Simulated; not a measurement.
# HfO2 (Fm-3m): further runs, part 2 of 3

## 3. Band structure, PBEsol+U

Contents of input.yaml:

```yaml
crystal:
  lattice:
    - [0.0, 2.5575, 2.5575]
    - [2.5575, 0.0, 2.5575]
    - [2.5575, 2.5575, 0.0]
  atoms:
    - { symbol: Hf, position: [0.0, 0.0, 0.0] }
    - { symbol: O, position: [0.75, 0.75, 0.75] }
    - { symbol: O, position: [0.25, 0.25, 0.25] }
hamiltonian:
  xc: pbesol
  pseudopotentials: { kind: paw }
  hubbard: { sites: [{ species: Hf, l: d, u_eff: 3.5 }] }
kpoints:
  mp_grid: { grid: [9, 9, 9] }
  band_path:
    path:
      - [[0.0, 0.0, 0.0], [0.5, 0.0, 0.5], [0.5, 0.25, 0.75], [0.375, 0.375, 0.75], [0.0, 0.0, 0.0], [0.5, 0.5, 0.5], [0.625, 0.25, 0.625], [0.5, 0.25, 0.75], [0.5, 0.5, 0.5], [0.375, 0.375, 0.75]]
      - [[0.625, 0.25, 0.625], [0.5, 0.0, 0.5]]
    npoints: 14
scf:
  occupations: { method: fermi_dirac, width: 0.05 }
  n_extra_bands: 7
output:
  forces: true
  stress: true
  eigenvalues: true
  fatbands: false
```

Potentials or basis: built-in PAW.

The run is started by

```bash
> dft run input.yaml --threads 2 --pin off --max-ram 5120MiB --backend cpu --events-out ev --progress --plain --runs-dir out
```

The program printed:

```text
Warning: RAYON_NUM_THREADS=2 ignored (pool sized by the plan → 2); use --threads N
Hf: projections on atomic orbitals take those of the free atom [Kr 4d10] 4f14 5s2 5p6 5d2 6s2, of charge +0.00 (hamiltonian.pseudopotentials.projection_atoms); the dataset's partial waves leave at most 4.9e-5 of an orbital's norm unspanned inside its sphere
O: projections on atomic orbitals take those of the free atom [He] 2s2 2p4, of charge +0.00 (hamiltonian.pseudopotentials.projection_atoms); the dataset's partial waves leave at most 1.9e-8 of an orbital's norm unspanned inside its sphere
scf.n_extra_bands = 7 over 19 filled bands (N_el = 38.0): the run solves 26 bands
Engine: dft, x86_64-unknown-linux-gnu
Pseudopotentials: kind: paw
Pseudopotential: Hf, paw, valence charge 26, recommended cutoff 420 eV (normal), Hf.paw
Pseudopotential: O, paw, valence charge 6, recommended cutoff 420 eV (normal), O.paw
Functional definition: PBEsol
  exchange = pbesol_x
  correlation = pbesol_c
Crystal: 3 atoms, lattice volume = 33.456 Å³
Basis set: ecut = 420 eV, 645 PW (Γ), exchange–correlation on 50×50×50 points (8 copies of the dense FFT grid, shifted against one another)
Bands: 26, of which v1, the nominal top of the filled ones, is band 19 counted from 1 (18 counted from 0)
Symmetry: 48 space group operations
Space group: Fm-3m (ITA 225), of the structure as read, at distance tolerance 3.2e-5 Å
k-points: 35 of 729
Non-local potential: Hf, projectors of the file, l = 0: 3, l = 1: 2, l = 2: 2, l = 3: 3
Non-local potential: O, projectors of the file, l = 0: 2, l = 1: 2, l = 2: 1
PAW form: soft (Blöchl's): semilocal exchange-correlation on the pseudo side does not see the compensation charge
PAW frozen core: Hf, regenerated for the run's functional, and the local potential with it (the file was generated under x = pbe(κ = 0.804, μ = 0.2195149727645171), c = pbe(β = 0.06672455060314922))
PAW frozen core: O, regenerated for the run's functional, and the local potential with it (the file was generated under x = pbe(κ = 0.804, μ = 0.2195149727645171), c = pbe(β = 0.06672455060314922))
PAW one-centre angular grid: Hf, 590 points (default); XC on 64 Gauss nodes
PAW one-centre angular grid: O, 110 points (default); XC on 64 Gauss nodes
Initial density: superposition of atomic densities (chi_scale 0.1, normalization cell, long waves kept (reshape's long-wave potential 0.00 eV rms))
Initial wavefunctions: pseudopotential atomic-orbital guess
Functional: x = pbesol(κ = 0.804, μ = 0.12345679012345678), c = pbesol(β = 0.046)
SCF iter   1: F=—  HF=-16722.513370 eV  |F-HF|=—  |Δ(HF+E_count)|=         —  Δρ=7.68e-2  dr2=1.32e0  ethr=3.10e-3  ⟨swp⟩=4.6  Hψ=3292  notcnv=0  defer=5
preconditioner: auto → none  [insulator: Δε(μ)=3.721 eV  Ē_g=21.398 eV  σ=0.050 eV  W_gap=1.00  n_scr=14 (ndim 8)  ℏωp=38.5 eV  f_vac=0.002  D(μ)=0.00/eV (n_scr^D=0)  ε∞_Penn≈4.2]
SCF iter   2: F=—  HF=-16722.231407 eV  |F-HF|=—  |Δ(HF+E_count)|=   2.82e-1  Δρ=3.04e-2  dr2=2.15e-1  ethr=3.10e-3  ⟨swp⟩=2.0  Hψ=2057  notcnv=0  defer=44
SCF iter   3: F=—  HF=-16722.231443 eV  |F-HF|=—  |Δ(HF+E_count)|=   3.56e-5  Δρ=2.24e-2  dr2=8.48e-2  ethr=5.65e-4  ⟨swp⟩=2.1  Hψ=1589  notcnv=0  defer=44
SCF iter   4: F=—  HF=-16722.224513 eV  |F-HF|=—  |Δ(HF+E_count)|=   6.93e-3  Δρ=4.32e-3  dr2=4.51e-3  ethr=2.23e-4  ⟨swp⟩=2.0  Hψ=1733  notcnv=0  defer=44
SCF iter   5: F=—  HF=-16722.226150 eV  |F-HF|=—  |Δ(HF+E_count)|=   1.64e-3  Δρ=2.39e-3  dr2=9.87e-4  ethr=1.19e-5  ⟨swp⟩=2.0  Hψ=1581  notcnv=0  defer=44
SCF iter   6: F=—  HF=-16722.225912 eV  |F-HF|=—  |Δ(HF+E_count)|=   2.38e-4  Δρ=2.32e-4  dr2=6.39e-6  ethr=2.60e-6  ⟨swp⟩=2.0  Hψ=1361  notcnv=0  defer=44
SCF iter   7: F=—  HF=-16722.225919 eV  |F-HF|=—  |Δ(HF+E_count)|=   6.62e-6  Δρ=3.95e-5  dr2=3.84e-7  ethr=1.68e-8  ⟨swp⟩=2.1  Hψ=1177  notcnv=0  defer=44
SCF iter   8: F=-16722.225918 eV  HF=-16722.225918 eV  |F-HF|=1.34e-9  |Δ(HF+E_count)|=   8.64e-8  Δρ=3.38e-6  dr2=3.29e-9  ethr=2.63e-10  ⟨swp⟩=9.7  Hψ=4104  notcnv=0
SCF 1 converged in 8 iterations: F = -16722.225918 eV  dr2 = 3.29e-9
NSCF: frozen V_eff on 142 k-points
SCF converged after 8 iterations
Free energy (F): -16722.225918 eV
Harris-Foulkes:  -16722.225918 eV  (|F-HF|=1.34e-9)
Internal energy: -16722.225918 eV  (E = F + TS)
E sigma→0 (E₀):  -16722.225918 eV
Fermi energy:    17.791565 eV
--- Per-component energies (eV) ---
  E_band       = 26.474511
  E_kinetic    = 768.620504
  E_local      = -5813.159372  (includes V_loc(G=0)·N_el)
  E_nonlocal   = -1141.154130
  E_hartree    = 2654.814468
  E_xc         = -442.916024
  E_vxc        = -452.395177  (∫ρ·V_xc dr)
  E_hubbard    = 2.714594  (on-site DFT+U / exact-exchange correction)
  E_vhub       = 1.951338  (the Hubbard potential's part of the band-sum identity)
  E_paw        = -7110.365435  (= ΣΔE_a)
  E_vpaw       = 1352.980697  (= ΣTr[D̂ρ^β])
  E_aug_tail   = 0.004967  (compensation charges beyond the density's cutoff)
  E_ewald      = -5642.107159
  E_core_change = 1.321667  (= ΣΔE_core)
  E_smearing   = -0.000000  (= −TS)
  E_closure    = 0.000000  (closes the sum)
  Σ components = -16722.225918   (vs F -16722.225918, Δ=0.00e0)
--- Forces (eV/Å), atoms counted from 1 ---
  atom   1  Hf    -0.00000000     0.00000000    -0.00000000
  atom   2  O     -0.00000000     0.00000000     0.00000000
  atom   3  O      0.00000000     0.00000000    -0.00000000
  max |Σ_I F_I| component: 1.16e-18 eV/Å
--- Stress (GPa, compression-positive) ---
       -5.124434       0.000000       0.000000
        0.000000      -5.124434      -0.000000
        0.000000      -0.000000      -5.124434
  P = ⅓ Tr σ = -5.1244 GPa (-51.244 kbar)
--- Band table (eV; the first three rows and the last of 35) ---
  k-point 0: bands = ["-46.0188", "-14.5244", "-14.5244", "-14.5244", "-2.9459", "-0.1092", "4.0720", "4.0720", "4.0720", "4.1325", "4.1325", "4.1325", "4.3556", "10.5481", "10.5481", "10.5481", "15.0416", "15.0416", "15.0416", "20.2872", "20.2872", "20.8565", "25.9976", "25.9976", "25.9976", "29.0872"]
  k-point 1: bands = ["-46.0170", "-14.5711", "-14.5296", "-14.5296", "-2.7874", "-0.1982", "4.0743", "4.0743", "4.0749", "4.1286", "4.1286", "4.1326", "4.3201", "10.6631", "10.6631", "10.8535", "14.6461", "14.8490", "14.8490", "20.4798", "20.4798", "21.3818", "25.3570", "25.7746", "25.7746", "28.7373"]
  k-point 2: bands = ["-46.0099", "-14.6868", "-14.5427", "-14.5427", "-2.3722", "-0.4100", "4.0795", "4.0795", "4.0839", "4.1200", "4.1200", "4.1329", "4.2476", "10.9644", "10.9644", "11.5952", "13.8221", "14.4276", "14.4276", "20.8285", "20.8285", "22.2353", "24.5321", "25.3582", "25.3582", "27.9474"]
  k-point 34: bands = ["-46.0009", "-14.8000", "-14.7438", "-14.6255", "-0.9508", "-0.9181", "4.0949", "4.0993", "4.1033", "4.1069", "4.1079", "4.1221", "4.1282", "10.3846", "10.9292", "12.8290", "13.2470", "14.4094", "15.3264", "20.8439", "21.4165", "22.7460", "22.9372", "24.0747", "27.5220", "28.8370"]
Occupation matrices written to <dir>
```

It took 2.8 s on 2 threads of AMD EPYC 7B13 (Zen 3), shared host; peak memory 0.42 GiB.

What came out:

| Property | Result |
| --- | --- |
| Free energy | -16722.2259 eV |
| Pressure | -5.1 GPa |
| Band gap on the k mesh | 4.30 eV, indirect (least direct gap 4.42 eV) |
| Band gap along the path | 4.19 eV, direct |

Levels at the corners of the path, in eV from the valence-band top:
| point | band 17 | band 18 | band 19 | band 20 | band 21 | band 22 |
| --- | --- | --- | --- | --- | --- | --- |
| Γ | -0.63 | -0.63 | -0.63 | 4.61 | 4.61 | 5.18 |
| X | -1.46 | -1.46 | 0.00 | 4.19 | 6.16 | 6.61 |
| W | -2.60 | -1.31 | -0.21 | 5.24 | 5.74 | 7.08 |
| K | -2.13 | -1.34 | -0.33 | 4.74 | 6.02 | 6.91 |
| Γ | -0.63 | -0.63 | -0.63 | 4.61 | 4.61 | 5.18 |
| L | -2.80 | -1.88 | -1.88 | 5.24 | 5.24 | 6.94 |
| U | -2.13 | -1.34 | -0.33 | 4.74 | 6.02 | 6.91 |
| W | -2.60 | -1.31 | -0.21 | 5.24 | 5.74 | 7.08 |
| L | -2.80 | -1.88 | -1.88 | 5.24 | 5.24 | 6.94 |
| K | -2.13 | -1.34 | -0.33 | 4.74 | 6.02 | 6.91 |
| U | -2.13 | -1.34 | -0.33 | 4.74 | 6.02 | 6.91 |
| X | -1.46 | -1.46 | 0.00 | 4.19 | 6.16 | 6.61 |

Eigenvalues of the final occupation matrices:
| site | spin | trace | eigenvalues |
| --- | --- | --- | --- |
| site 1 | 1 | 0.99 | 0.12 0.12 0.25 0.25 0.25 |

Caveat: the k mesh misses the band edges, so the gap on the mesh is wider than the one along the path; the pressure holds a Pulay correction of +0.9 GPa for the finite cutoff; spin-orbit coupling is left out, which moves the levels of the heavy elements; the PAW data sets come from PBE, with cores solved anew for the run's functional, which leaves a small shift of forces and pressure.

## 4. Band structure, BLYP

input.yaml: that of step 3 with these lines changed.

```diff
@@ -10,5 +10,4 @@
 hamiltonian:
-  xc: pbesol
+  xc: blyp
   pseudopotentials: { kind: paw }
-  hubbard: { sites: [{ species: Hf, l: d, u_eff: 3.5 }] }
 kpoints:
```

The run is started by

```bash
> dft run input.yaml --threads 2 --pin off --max-ram 5120MiB --backend cpu --events-out ev --progress --plain --runs-dir out
```

Run time: 1.9 s. Hardware: 2 threads of AMD EPYC 7B13 (Zen 3), shared host; peak memory 0.39 GiB.

Results (log left out):

* Free energy: -16889.2804 eV
* Pressure: 4.0 GPa
* Band gap on the k mesh: 3.89 eV, indirect (least direct gap 4.00 eV)
* Band gap along the path: 3.79 eV, direct

Levels at the corners of the path, in eV from the valence-band top:
```tsv
point	band 17	band 18	band 19	band 20	band 21	band 22
Γ	-0.59	-0.59	-0.59	3.84	3.84	5.86
X	-1.52	-1.52	0.00	3.79	5.34	6.43
W	-2.49	-1.39	-0.20	4.75	5.02	6.88
K	-2.18	-1.31	-0.33	4.28	5.27	6.72
Γ	-0.59	-0.59	-0.59	3.84	3.84	5.86
L	-2.59	-1.77	-1.77	4.51	4.51	6.76
U	-2.18	-1.31	-0.33	4.28	5.27	6.72
W	-2.49	-1.39	-0.20	4.75	5.02	6.88
L	-2.59	-1.77	-1.77	4.51	4.51	6.76
K	-2.18	-1.31	-0.33	4.28	5.27	6.72
U	-2.18	-1.31	-0.33	4.28	5.27	6.72
X	-1.52	-1.52	0.00	3.79	5.34	6.43
```

Caveat: the k mesh misses the band edges, so the gap on the mesh is wider than the one along the path; the pressure holds a Pulay correction of +1.0 GPa for the finite cutoff; spin-orbit coupling is left out, which moves the levels of the heavy elements; the PAW data sets come from PBE, with cores solved anew for the run's functional, which leaves a small shift of forces and pressure.

## 5. Phonons, r2SCAN

Contents of input.yaml:

```yaml
crystal:
  lattice:
    - [0.0, 2.5575, 2.5575]
    - [2.5575, 0.0, 2.5575]
    - [2.5575, 2.5575, 0.0]
  atoms:
    - { symbol: Hf, position: [0.0, 0.0, 0.0] }
    - { symbol: O, position: [0.75, 0.75, 0.75] }
    - { symbol: O, position: [0.25, 0.25, 0.25] }
hamiltonian:
  xc: r2scan
  pseudopotentials: { kind: paw }
kpoints:
  mp_grid: { grid: [8, 8, 8] }
scf:
  occupations: { method: fixed }
phonons:
  method: dfpt
  dielectric: true
  rigid_motions: translations
```

Potentials or basis: built-in PAW.

The run is started by

```bash
> dft run input.yaml --threads 2 --pin off --max-ram 5120MiB --backend cpu --events-out ev --progress --plain --runs-dir out
```

The program printed:

```text
Warning: RAYON_NUM_THREADS=2 ignored (pool sized by the plan → 2); use --threads N
[... 2 set-up lines as earlier in the session ...]
Pseudopotential: Hf, paw, valence charge 26, recommended cutoff 500 eV (meta_gga), Hf.paw
Pseudopotential: O, paw, valence charge 6, recommended cutoff 500 eV (meta_gga), O.paw
Functional definition: r2SCAN
  parameter k0 = 0.174
  parameter k1 = 0.065
  parameter a1 = 4.9479
  exchange = r2scan_x(k0 = k0, k1 = k1, a1 = a1)
  correlation = r2scan_c
Crystal: 3 atoms, lattice volume = 33.456 Å³
Basis set: ecut = 500 eV, 869 PW (Γ), exchange–correlation on 162×162×162 points (216 copies of the dense FFT grid, shifted against one another)
Bands: 23, of which v1, the nominal top of the filled ones, is band 19 counted from 1 (18 counted from 0)
[... 1 set-up line as earlier in the session ...]
k-points: 95 of 512 (irreducible under 4 space group operations, time reversal used)
[... 3 set-up lines as earlier in the session ...]
PAW frozen core: Hf, regenerated for the run's functional (the file was generated under x = pbe(κ = 0.804, μ = 0.2195149727645171), c = pbe(β = 0.06672455060314922))
PAW frozen core: O, regenerated for the run's functional (the file was generated under x = pbe(κ = 0.804, μ = 0.2195149727645171), c = pbe(β = 0.06672455060314922))
PAW one-centre angular grid: Hf, 974 points (default); XC on 160 Gauss nodes
PAW one-centre angular grid: O, 302 points (default); XC on 160 Gauss nodes
[... 2 set-up lines as earlier in the session ...]
Functional: x = r2scan, c = r2scan; τ floored in thin density (d = 2e-4 eV/Å³)
SCF iter   1: F=—  HF=-16876.104446 eV  |F-HF|=—  |Δ(HF+E_count)|=         —  Δρ=1.18e-2  dr2=4.37e-2  dr2_τ=2.19e-1  ethr=1.77e-3  ⟨swp⟩=4.0  Hψ=7185  notcnv=0  defer=171
preconditioner: auto → none  [insulator: Δε(μ)=4.386 eV  Ē_g=19.175 eV  n_scr=14 (ndim 8)  ℏωp=38.5 eV  f_vac=0.068  ε∞_Penn≈5.0]
SCF iter   2: F=—  HF=-16876.160522 eV  |F-HF|=—  |Δ(HF+E_count)|=   5.61e-2  Δρ=6.44e-3  dr2=4.48e-3  dr2_τ=2.82e-3  ethr=1.15e-4  ⟨swp⟩=2.0  Hψ=4940  notcnv=0  defer=190
SCF iter   3: F=—  HF=-16876.160636 eV  |F-HF|=—  |Δ(HF+E_count)|=   1.14e-4  Δρ=2.44e-3  dr2=1.04e-3  dr2_τ=1.42e-4  ethr=1.18e-5  ⟨swp⟩=2.0  Hψ=3798  notcnv=0  defer=190
SCF iter   4: F=—  HF=-16876.161063 eV  |F-HF|=—  |Δ(HF+E_count)|=   4.27e-4  Δρ=1.52e-3  dr2=4.85e-4  dr2_τ=9.68e-5  ethr=2.73e-6  ⟨swp⟩=2.0  Hψ=4085  notcnv=0  defer=190
SCF iter   5: F=—  HF=-16876.160893 eV  |F-HF|=—  |Δ(HF+E_count)|=   1.70e-4  Δρ=2.83e-4  dr2=2.26e-5  dr2_τ=1.83e-6  ethr=1.28e-6  ⟨swp⟩=2.0  Hψ=3563  notcnv=0  defer=166
SCF iter   6: F=—  HF=-16876.160889 eV  |F-HF|=—  |Δ(HF+E_count)|=   3.24e-6  Δρ=8.01e-5  dr2=1.97e-6  dr2_τ=2.28e-7  ethr=5.95e-8  ⟨swp⟩=2.0  Hψ=3884  notcnv=0
SCF iter   7: F=—  HF=-16876.160889 eV  |F-HF|=—  |Δ(HF+E_count)|=   1.62e-7  Δρ=2.11e-5  dr2=1.10e-7  dr2_τ=6.66e-9  ethr=5.18e-9  ⟨swp⟩=2.0  Hψ=2778  notcnv=0
SCF iter   8: F=—  HF=-16876.160889 eV  |F-HF|=—  |Δ(HF+E_count)|=   2.02e-9  Δρ=1.99e-6  dr2=1.00e-9  dr2_τ=1.10e-10  ethr=2.90e-10  ⟨swp⟩=2.0  Hψ=3592  notcnv=0
SCF iter   9: F=-16876.160889 eV  HF=-16876.160889 eV  |F-HF|=7.28e-12  |Δ(HF+E_count)|=  3.06e-10  Δρ=2.61e-7  dr2=1.19e-11  dr2_τ=4.59e-12  ethr=1.00e-12  ⟨swp⟩=7.1  Hψ=13172  notcnv=0
SCF 1 converged in 9 iterations: F = -16876.160889 eV  dr2 = 1.19e-11
DFPT response loops at Γ: preconditioner auto → none (the input reference at scf.mixing.eps_inf says where Resta's filter doesn't serve); β = 0.50; Broyden in place of MSR1
SCF converged after 9 iterations
Free energy (F): -16876.160889 eV
Harris-Foulkes:  -16876.160889 eV  (|F-HF|=7.28e-12)
Internal energy: -16876.160889 eV  (E = F + TS)
E sigma→0 (E₀):  -16876.160889 eV
Fermi energy:    15.162194 eV
--- Per-component energies (eV) ---
  E_band       = 3.192806
  E_kinetic    = 771.751955
  E_local      = -5813.699516  (includes V_loc(G=0)·N_el)
  E_nonlocal   = -1153.060645
  E_hartree    = 2661.242489
  E_xc         = -430.250814
  E_vxc        = -504.176857  (∫ρ·V_xc dr)
  E_paw        = -7270.296901  (= ΣΔE_a)
  E_vpaw       = 1352.343234  (= ΣTr[D̂ρ^β])
  E_aug_tail   = 0.002061  (compensation charges beyond the density's cutoff)
  E_vtau       = 27.547861  (kinetic-family band-sum trace: ∫τ·v_τ [+ j·A + Jᵃ·Aᵃ] dr)
  E_ewald      = -5642.107159
  E_core_change = 0.257640  (= ΣΔE_core)
  E_smearing   = -0.000000  (= −TS)
  E_closure    = -0.000000  (closes the sum)
  Σ components = -16876.160889   (vs F -16876.160889, Δ=0.00e0)
--- Band table (eV; the first three rows and the last of 95) ---
  k-point 0: bands = ["-47.6184", "-15.4466", "-15.4466", "-15.4466", "-4.4430", "-1.7293", "3.9996", "3.9996", "3.9996", "4.0625", "4.0625", "4.0625", "4.2358", "9.8484", "9.8484", "9.8484", "14.5315", "14.5315", "14.5315", "19.4991", "19.4991", "21.3679", "25.8528"]
  k-point 1: bands = ["-47.6166", "-15.5093", "-15.4533", "-15.4533", "-4.2495", "-1.8626", "4.0026", "4.0026", "4.0036", "4.0574", "4.0574", "4.0626", "4.1966", "9.9996", "9.9996", "10.2585", "14.0815", "14.2655", "14.2655", "19.7582", "19.7582", "21.9690", "25.1792"]
  k-point 2: bands = ["-47.6122", "-15.6552", "-15.4693", "-15.4693", "-3.7902", "-2.1420", "4.0086", "4.0086", "4.0156", "4.0474", "4.0474", "4.0630", "4.1251", "10.3731", "10.3731", "11.2092", "13.1795", "13.7577", "13.7577", "20.1523", "20.1523", "22.5459", "24.7517"]
  k-point 94: bands = ["-47.6017", "-15.7209", "-15.7209", "-15.5591", "-2.6280", "-2.6280", "4.0181", "4.0264", "4.0278", "4.0336", "4.0336", "4.0526", "4.0526", "9.9259", "10.1161", "12.5694", "12.5694", "13.7567", "14.9503", "20.3309", "20.7065", "22.5540", "22.5540"]
--- Phonons (Γ-DFPT): 2 representative perturbations + reference, on 95 of 512 k-points (Σ response iterations 12) ---
  k mesh reduced under 4 symmetry operations, with k and −k counted as one. Each operation leaves every solved perturbation unchanged. A smaller set is not considered because the functional reads the kinetic-energy density
  ASR residual: 2.603e-4 → 0.000e0 eV/Å²; symmetrization residual: 8.075e-7 eV/Å²
  ASR residual per site (eV/Å²): 2.60e-4 2.29e-4 2.29e-4
  Γ frequencies (cm⁻¹): 0.00 0.00 0.00 202.65 202.65 202.65 564.59 564.59 564.59
  ε∞ (high-frequency dielectric tensor):
        4.928338     0.000000     0.000000
        0.000000     4.928338     0.000000
        0.000000     0.000000     4.928338
  ε⁰ (static dielectric tensor: ions relaxed, cell fixed):
       44.740065     0.000000    -0.000000
        0.000000    44.740065     0.000000
       -0.000000     0.000000    44.740065
  ε⁰ − ε∞ (ionic part):
       39.811727     0.000000    -0.000000
        0.000000    39.811727     0.000000
       -0.000000     0.000000    39.811727
  softest optical mode at Γ: 202.65 cm⁻¹; the repairs (sum rule, projections) moved no ω² at Γ by more than (2.00 cm⁻¹)²
  Born effective charges Z* (e; rows j = field, columns β = displacement):
    site 0:
         5.49203   -0.00000    0.00000
         0.00000    5.49203    0.00000
         0.00000   -0.00000    5.49203
    site 1:
        -2.74601    0.00000   -0.00000
         0.00000   -2.74601   -0.00000
         0.00000    0.00000   -2.74601
    site 2:
        -2.74601    0.00000    0.00000
        -0.00000   -2.74601   -0.00000
         0.00000    0.00000   -2.74601
  Z* charge neutrality: 4.097e-5 e pre-enforcement
  k-mesh period / interband length: 28.9 Å / 1.29 Å = 22.39 at k = (0.0000, 0.0000, 0.0000), direct gap 4.968 eV — 14 or more, which is no proof of convergence
  optical modes at Γ without the LO–TO term, one row a degenerate level:
      ω (cm⁻¹)  modes    IR ((D/Å)²/amu)
        202.65      3            76.9380
        564.59      3             0.0000
  optical modes at Γ + LO–TO along q̂ = [1.0000, 0.0000, 0.0000]:
      ω (cm⁻¹)  modes    IR ((D/Å)²/amu)
        202.65      2            51.2920
        564.59      3             0.0000
        610.58      1            25.6460
  optical modes at Γ + LO–TO along q̂ = [0.0000, 1.0000, 0.0000]:
      ω (cm⁻¹)  modes    IR ((D/Å)²/amu)
        202.65      2            51.2920
        564.59      3             0.0000
        610.58      1            25.6460
  optical modes at Γ + LO–TO along q̂ = [0.0000, 0.0000, 1.0000]:
      ω (cm⁻¹)  modes    IR ((D/Å)²/amu)
        202.65      2            51.2920
        564.59      3             0.0000
        610.58      1            25.6460
```

Run time: 50 s. Hardware: 2 threads of AMD EPYC 7B13 (Zen 3), shared host; peak memory 1.5 GiB.

Results:

| Quantity | Value |
| --- | --- |
| Free energy | -16876.1609 eV |
| Band gap on the k mesh | 4.21 eV, direct |
| Electronic dielectric tensor (diagonal) | 4.93 |
| Born charges (mean of the diagonal) | Hf +5.49; O -2.75 e |
| Highest phonon frequency at Γ, LO-TO splitting left out | 565 cm⁻¹ |
| Static dielectric tensor (diagonal) | 44.74 |

Phonon frequencies in cm⁻¹ (negative: imaginary):
| q point | frequencies |
| --- | --- |
| (0.000, 0.000, 0.000) | 0 0 0 203 203 203 565 565 565 |

Electronic dielectric tensor:
```
4.93 0.00 0.00
0.00 4.93 0.00
0.00 0.00 4.93
```

Born effective charge tensors (e):
atom 1, Hf
```
5.49 0.00 0.00
0.00 5.49 0.00
0.00 0.00 5.49
```
atom 2, O
```
-2.75  0.00  0.00
 0.00 -2.75  0.00
 0.00  0.00 -2.75
```
atom 3, O
```
-2.75  0.00  0.00
 0.00 -2.75  0.00
 0.00  0.00 -2.75
```

Static dielectric tensor, electrons and zone-centre modes:
```
44.74  0.00  0.00
 0.00 44.74  0.00
 0.00  0.00 44.74
```

Caveat: spin-orbit coupling is left out, which moves the levels of the heavy elements; the PAW data sets come from PBE, with cores solved anew for the run's functional, which leaves a small shift of forces and pressure.

[end of part 2 of 3]
